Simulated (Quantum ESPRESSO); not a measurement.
# RbCl (Fm-3m) in Quantum ESPRESSO: a series of runs

The runs below take RbCl through dielectric tensor, with LDA.

Everything below comes from runs of Quantum ESPRESSO 7.5. Logs are shortened: lines on timing, memory, paths and dates and some standing lists are left out, and cuts for length are marked.

**What was measured.**

From a printed reference work, textbook, for a bulk crystal of RbCl at 80 K: high-frequency dielectric constant 2.19.

The runs below are set against these values where they give the same quantity.

## (1) Starting point

The structure is cubic, space group Fm-3m (No. 225). The conventional cell has a = 6.548 Å, b = 6.548 Å, c = 6.548 Å, α = 90.00°, β = 90.00°, γ = 90.00°. Rb (site symmetry m-3m) has 6 Cl at 3.27 Å as nearest neighbours. Cl (site symmetry m-3m) has 6 Rb at 3.27 Å as nearest neighbours.

## (2) Dielectric tensor, LDA

Input file pw.in:

```
&CONTROL
  calculation = 'scf'
  prefix = 'pwscf'
  outdir = './tmp'
  pseudo_dir = './pseudo'
  tprnfor = .true.
  tstress = .true.
  disk_io = 'low'
/
&SYSTEM
  ibrav = 0
  nat = 2
  ntyp = 2
  ecutwfc = 56
  nbnd = 14
  occupations = 'smearing'
  smearing = 'fd'
  degauss = 0.00367493
/
&ELECTRONS
  conv_thr = 4d-10
  electron_maxstep = 120
  mixing_beta = 0.5
/
ATOMIC_SPECIES
Rb    85.4678 Rb.upf
Cl    35.4500 Cl.upf
CELL_PARAMETERS angstrom
   0.0000000000    3.2740000000    3.2740000000
   3.2740000000    0.0000000000    3.2740000000
   3.2740000000    3.2740000000    0.0000000000
ATOMIC_POSITIONS angstrom
Rb     0.0000000000    0.0000000000    0.0000000000
Cl     3.2740000000    3.2740000000    3.2740000000
K_POINTS automatic
8 8 8 1 1 1
```

Input file scf2.in:

```
&CONTROL
  calculation = 'scf'
  prefix = 'pwscf'
  outdir = './tmp'
  pseudo_dir = './pseudo'
  tprnfor = .true.
  tstress = .true.
  disk_io = 'low'
/
&SYSTEM
  ibrav = 0
  nat = 2
  ntyp = 2
  ecutwfc = 56
  nbnd = 14
  occupations = 'fixed'
/
&ELECTRONS
  conv_thr = 1d-13
  electron_maxstep = 120
  mixing_beta = 0.5
  startingpot = 'file'
  startingwfc = 'file'
/
ATOMIC_SPECIES
Rb    85.4678 Rb.upf
Cl    35.4500 Cl.upf
CELL_PARAMETERS angstrom
   0.0000000000    3.2740000000    3.2740000000
   3.2740000000    0.0000000000    3.2740000000
   3.2740000000    3.2740000000    0.0000000000
ATOMIC_POSITIONS angstrom
Rb     0.0000000000    0.0000000000    0.0000000000
Cl     3.2740000000    3.2740000000    3.2740000000
K_POINTS automatic
8 8 8 1 1 1
```

Input file ph.in:

```
dielectric of RbCl
&INPUTPH
  prefix = 'pwscf'
  outdir = './tmp'
  tr2_ph = 1d-18
  fildyn = 'dyn'
  niter_ph = 90
  alpha_mix(1) = 0.7
  epsil = .true.
  trans = .false.
  zeu = .true.
/
0.0000000000 0.0000000000 0.0000000000
```

Potentials or basis: PseudoDojo 0.4.1 SR LDA standard.

Started as:

```sh
> OMP_NUM_THREADS=1 pw.x -in pw.in > pw.out
> OMP_NUM_THREADS=1 pw.x -in scf2.in > scf2.out
> OMP_NUM_THREADS=1 ph.x -in ph.in > ph.out
```

pw.out:

```text
This program is part of the open-source Quantum ESPRESSO suite
     for quantum simulation of materials; please cite
[... 9 lines left out ...]
     --------------------
     sticks:   dense  smooth     PW     G-vecs:    dense   smooth      PW
     Sum        1177    1177    361                26813    26813    4477

     Using Slab Decomposition

     bravais-lattice index     =            0
     lattice parameter (alat)  =       8.7497  a.u.
     unit-cell volume          =     473.6555 (a.u.)^3
     number of atoms/cell      =            2
     number of atomic types    =            2
     number of electrons       =        16.00
     number of Kohn-Sham states=           14
     kinetic-energy cutoff     =      56.0000  Ry
     charge density cutoff     =     224.0000  Ry
     scf convergence threshold =      4.0E-10
     mixing beta               =       0.5000
     number of iterations used =            8  plain     mixing
     Exchange-correlation= SLA  PW   NOGX NOGC
                           (   1   4   0   0   0   0   0)

     celldm(1)=   8.749687  celldm(2)=   0.000000  celldm(3)=   0.000000
     celldm(4)=   0.000000  celldm(5)=   0.000000  celldm(6)=   0.000000

     crystal axes: (cart. coord. in units of alat)
               a(1) = (   0.000000   0.707107   0.707107 )
               a(2) = (   0.707107   0.000000   0.707107 )
               a(3) = (   0.707107   0.707107   0.000000 )

     reciprocal axes: (cart. coord. in units 2 pi/alat)
               b(1) = ( -0.707107  0.707107  0.707107 )
               b(2) = (  0.707107 -0.707107  0.707107 )
               b(3) = (  0.707107  0.707107 -0.707107 )

     PseudoPot. # 1 for Rb read from file:
     Rb.upf
     Pseudo is Norm-conserving + core correction, Zval =  9.0
     Generated using ONCVPSP code by D. R. Hamann
     Using radial grid of 2226 points,  6 beta functions with:
                l(1) =   0
                l(2) =   0
                l(3) =   1
                l(4) =   1
                l(5) =   2
                l(6) =   2

     PseudoPot. # 2 for Cl read from file:
     Cl.upf
     Pseudo is Norm-conserving + core correction, Zval =  7.0
     Generated using ONCVPSP code by D. R. Hamann
     Using radial grid of 1016 points,  6 beta functions with:
                l(1) =   0
                l(2) =   0
                l(3) =   1
                l(4) =   1
                l(5) =   2
                l(6) =   2

     atomic species   valence    mass     pseudopotential
     Rb                9.00    85.46780     Rb( 1.00)
     Cl                7.00    35.45000     Cl( 1.00)

     48 Sym. Ops., with inversion, found

   Cartesian axes

     site n.     atom                  positions (alat units)
         1        Rb     tau(   1) = (   0.0000000   0.0000000   0.0000000  )
         2        Cl     tau(   2) = (   0.7071068   0.7071068   0.7071068  )

     number of k points=    60  Fermi-Dirac smearing, width (Ry)=  0.0037
                       cart. coord. in units 2pi/alat
        k(    1) = (   0.0441942   0.0441942   0.0441942), wk =   0.0078125
        k(    2) = (   0.1325825   0.1325825  -0.0441942), wk =   0.0234375
        k(    3) = (   0.2209709   0.2209709  -0.1325825), wk =   0.0234375
        k(    4) = (   0.3093592   0.3093592  -0.2209709), wk =   0.0234375
        k(    5) = (  -0.3093592  -0.3093592   0.3977476), wk =   0.0234375
        k(    6) = (  -0.2209709  -0.2209709   0.3093592), wk =   0.0234375
[... 52 lines left out ...]
        k(   59) = (   0.3093592   0.3093592   0.3093592), wk =   0.0078125
        k(   60) = (  -0.3093592  -0.3093592   0.9280777), wk =   0.0234375

     Dense  grid:    26813 G-vectors     FFT dimensions: (  45,  45,  45)

     Initial potential from superposition of free atoms

     starting charge      15.9799, renormalised to      16.0000
     Starting wfcs are    9 randomized atomic wfcs +    5 random wfcs

     Self-consistent Calculation

     iteration #  1     ecut=    56.00 Ry     beta= 0.50
     Davidson diagonalization with overlap
     ethr =  1.00E-02,  avg # of iterations =  6.5

     Threshold (ethr) on eigenvalues was too large:
     Diagonalizing with lowered threshold

     Davidson diagonalization with overlap
     ethr =  4.64E-04,  avg # of iterations =  2.6

     total energy              =     -87.28628027 Ry
     estimated scf accuracy    <       0.07262061 Ry

     iteration #  2     ecut=    56.00 Ry     beta= 0.50
     Davidson diagonalization with overlap
     ethr =  4.54E-04,  avg # of iterations =  2.6

     total energy              =     -87.30291572 Ry
     estimated scf accuracy    <       0.00492847 Ry

     iteration #  3     ecut=    56.00 Ry     beta= 0.50
     Davidson diagonalization with overlap
     ethr =  3.08E-05,  avg # of iterations =  5.5

     total energy              =     -87.30334758 Ry
     estimated scf accuracy    <       0.00084733 Ry

     iteration #  4     ecut=    56.00 Ry     beta= 0.50
     Davidson diagonalization with overlap
     ethr =  5.30E-06,  avg # of iterations =  3.8

     total energy              =     -87.30338327 Ry
     estimated scf accuracy    <       0.00000486 Ry

     iteration #  5     ecut=    56.00 Ry     beta= 0.50
     Davidson diagonalization with overlap
     ethr =  3.03E-08,  avg # of iterations =  3.0

     total energy              =     -87.30338533 Ry
     estimated scf accuracy    <       0.00000039 Ry

     iteration #  6     ecut=    56.00 Ry     beta= 0.50
     Davidson diagonalization with overlap
     ethr =  2.44E-09,  avg # of iterations =  2.3

     total energy              =     -87.30338538 Ry
     estimated scf accuracy    <       0.00000004 Ry

     iteration #  7     ecut=    56.00 Ry     beta= 0.50
     Davidson diagonalization with overlap
     ethr =  2.26E-10,  avg # of iterations =  2.7

     total energy              =     -87.30338539 Ry
     estimated scf accuracy    <          4.8E-09 Ry

     iteration #  8     ecut=    56.00 Ry     beta= 0.50
     Davidson diagonalization with overlap
     ethr =  2.98E-11,  avg # of iterations =  2.3

     End of self-consistent calculation

          k = 0.0442 0.0442 0.0442 (  3368 PWs)   bands (ev):

   -22.9529 -11.0663  -6.9981  -6.9981  -6.9964   0.8279   0.8604   0.8604
     5.5713   8.5516   8.6444   8.6444   9.6964   9.6964

          k = 0.1326 0.1326-0.0442 (  3366 PWs)   bands (ev):

   -22.9495 -11.0788  -7.0148  -6.9949  -6.9858   0.6010   0.7664   0.8291
     6.0498   8.3492   8.8357   9.0450   9.9189  10.0981

          k = 0.2210 0.2210-0.1326 (  3362 PWs)   bands (ev):

   -22.9430 -11.1025  -7.0269  -6.9986  -6.9772   0.2650   0.6273   0.6991
     7.0015   8.2704   9.4082   9.7406  10.5330  10.8620

          k = 0.3094 0.3094-0.2210 (  3347 PWs)   bands (ev):

   -22.9371 -11.1234  -7.0284  -7.0071  -6.9749   0.0146   0.5258   0.5656
     7.9499   8.4344  10.2650  10.5638  11.2823  11.7265

          k =-0.3094-0.3094 0.3977 (  3349 PWs)   bands (ev):

   -22.9353 -11.1294  -7.0206  -7.0154  -6.9776  -0.0521   0.5082   0.5146
     8.2486   8.5431  10.7391  10.8917  11.7130  11.9351

          k =-0.2210-0.2210 0.3094 (  3351 PWs)   bands (ev):

   -22.9387 -11.1171  -7.0187  -7.0126  -6.9790   0.0845   0.5591   0.5988
     7.6733   8.3266  10.0206  10.2930  11.1045  11.3594
[... 86 lines left out ...]
          k = 0.0442-0.4861 0.5745 (  3345 PWs)   bands (ev):

   -22.9308 -11.0501  -7.2322  -7.1073  -7.0328   0.4156   0.5742   0.6392
     7.5401   9.0734   9.7597  10.4338  11.6080  11.8248

          k = 0.1326-0.3977 0.4861 (  3349 PWs)   bands (ev):

   -22.9328 -11.0896  -7.1383  -7.0645  -6.9983   0.1673   0.5496   0.5756
     8.1636   8.5526  10.2933  10.6210  11.1525  12.4405

          k = 0.2210-0.3094 0.3977 (  3346 PWs)   bands (ev):

   -22.9354 -11.1197  -7.0438  -7.0214  -6.9848   0.0116   0.5142   0.5527
     8.1620   8.4532  10.5261  10.7995  11.3540  11.9245

          k =-0.6629 0.0442 0.0442 (  3336 PWs)   bands (ev):

   -22.9307 -11.0150  -7.2815  -7.1088  -7.1079   0.5256   0.7435   0.7597
     6.7808   8.6430  10.2032  10.8285  11.0987  12.4426

          k =-0.5745 0.1326-0.0442 (  3353 PWs)   bands (ev):

   -22.9321 -11.0393  -7.2142  -7.1128  -7.0668   0.4333   0.6600   0.7340
     7.0756   8.4227  10.3184  10.9441  11.2237  11.9999

          k =-0.4861 0.2210-0.1326 (  3348 PWs)   bands (ev):

   -22.9340 -11.0828  -7.1074  -7.0829  -7.0186   0.2251   0.5592   0.6452
     7.7448   8.2826  10.4991  10.8691  11.2873  11.5170

          k =-0.4861 0.0442 0.0442 (  3361 PWs)   bands (ev):

   -22.9353 -11.0516  -7.1364  -7.0846  -7.0834   0.3352   0.7570   0.7687
     7.0499   7.7227  10.5202  10.9510  11.3194  11.3307

          k =-0.3977 0.1326-0.0442 (  3358 PWs)   bands (ev):

   -22.9386 -11.0791  -7.0754  -7.0492  -7.0313   0.2510   0.6819   0.7567
     7.3833   7.4973  10.4077  10.4453  10.6347  11.1641

          k =-0.3094 0.0442 0.0442 (  3362 PWs)   bands (ev):

   -22.9438 -11.0805  -7.0422  -7.0415  -6.9902   0.3224   0.7907   0.8010
     6.6877   7.6358   9.8001   9.8327  10.0771  10.8484

          k = 0.1326 0.1326 0.1326 (  3347 PWs)   bands (ev):

   -22.9480 -11.0855  -7.0019  -7.0019  -6.9888   0.5241   0.7546   0.7546
     6.2772   8.3669   9.0400   9.0400  10.1607  10.1607

          k = 0.2210 0.2210 0.0442 (  3366 PWs)   bands (ev):

   -22.9440 -11.0948  -7.0485  -6.9940  -6.9740   0.3198   0.6366   0.7766
     6.8037   8.1842   9.2135   9.7783  10.2935  10.8125

          k = 0.3094 0.3094-0.0442 (  3364 PWs)   bands (ev):

   -22.9382 -11.1018  -7.0964  -7.0029  -6.9757   0.1441   0.5422   0.7101
     7.6026   8.2193   9.7658  10.3574  10.7581  11.6877

          k =-0.3094-0.3094 0.5745 (  3347 PWs)   bands (ev):

   -22.9340 -11.1025  -7.1148  -7.0234  -6.9963   0.0936   0.5223   0.5923
     8.1801   8.5107  10.3203  10.5956  11.0437  12.4199

          k =-0.2210-0.2210 0.4861 (  3341 PWs)   bands (ev):
[... 99 lines left out ...]
          k =-0.1326-0.3094 0.7513 (  3334 PWs)   bands (ev):

   -22.9310 -11.0608  -7.2014  -7.1351  -6.9937   0.3240   0.5954   0.6027
     8.0089   8.5702  10.1009  10.1492  11.7234  12.2259

          k =-0.8397 0.2210 0.2210 (  3345 PWs)   bands (ev):

   -22.9323 -11.0785  -7.1635  -7.0525  -7.0340   0.2441   0.5609   0.5868
     7.8787   8.7268  10.4138  10.4888  11.2247  12.0428

          k = 0.3094 0.3094 0.3094 (  3359 PWs)   bands (ev):

   -22.9362 -11.1313  -7.0110  -7.0110  -6.9711  -0.0508   0.5176   0.5176
     8.1388   8.5200  10.6579  10.6579  11.7652  11.7652

          k =-0.3094-0.3094 0.9281 (  3340 PWs)   bands (ev):

   -22.9346 -11.1179  -7.0597  -7.0198  -6.9895   0.0119   0.5170   0.5359
     8.2488   8.5352  10.6429  10.7957  11.2939  12.2778

     the Fermi energy is     3.8437 ev

!    total energy              =     -87.30338539 Ry
     estimated scf accuracy    <          3.7E-10 Ry
     smearing contrib. (-TS)   =      -0.00000000 Ry
     internal energy E=F+TS    =     -87.30338539 Ry

     The total energy is F=E-TS. E is the sum of the following terms:
     one-electron contribution =     -20.56385763 Ry
     hartree contribution      =      15.55210394 Ry
     xc contribution           =     -23.02682163 Ry
     ewald contribution        =     -59.26481006 Ry

     convergence has been achieved in   8 iterations

     Forces acting on atoms (cartesian axes, Ry/au):

     atom    1 type  1   force =     0.00000000   -0.00000000   -0.00000000
     atom    2 type  2   force =     0.00000000   -0.00000000   -0.00000000

     Total force =     0.000000     Total SCF correction =     0.000000

     Computing stress (Cartesian axis) and pressure

          total   stress  (Ry/bohr**3)                   (kbar)     P=      -14.28
  -0.00009707   0.00000000  -0.00000000          -14.28        0.00       -0.00
  -0.00000000  -0.00009707  -0.00000000           -0.00      -14.28       -0.00
  -0.00000000  -0.00000000  -0.00009707           -0.00       -0.00      -14.28

=------------------------------------------------------------------------------=
   JOB DONE.
=------------------------------------------------------------------------------=
```

Wall time 6.9 min (1 thread of Arm Neoverse V2, shared host); peak memory 0.09 GiB.

Results:

```
Free energy                             : -1187.8231 eV
Pressure                                : -1.4 GPa
Electronic dielectric tensor (diagonal) : 2.43
Born charges (mean of the diagonal)     : Rb +1.16; Cl -1.16 e
```

Levels at points of the mesh, in eV from the valence-band top:
| k point | band 4 | band 5 | band 6 | band 7 | band 8 | band 9 | band 10 | band 11 | band 12 | band 13 |
| --- | --- | --- | --- | --- | --- | --- | --- | --- | --- | --- |
| (0.06, 0.06, 0.06) | -7.86 | -7.86 | -0.03 | 0.00 | 0.00 | 4.71 | 7.69 | 7.78 | 7.78 | 8.84 |

Electronic dielectric tensor:
```
2.43 0.00 0.00
0.00 2.43 0.00
0.00 0.00 2.43
```

Born effective charge tensors (e):
atom 1, Rb
```
1.16 0.00 0.00
0.00 1.16 0.00
0.00 0.00 1.16
```
atom 2, Cl
```
-1.16  0.00  0.00
 0.00 -1.16  0.00
 0.00  0.00 -1.16
```

(Part 1 of 2 ends here.)
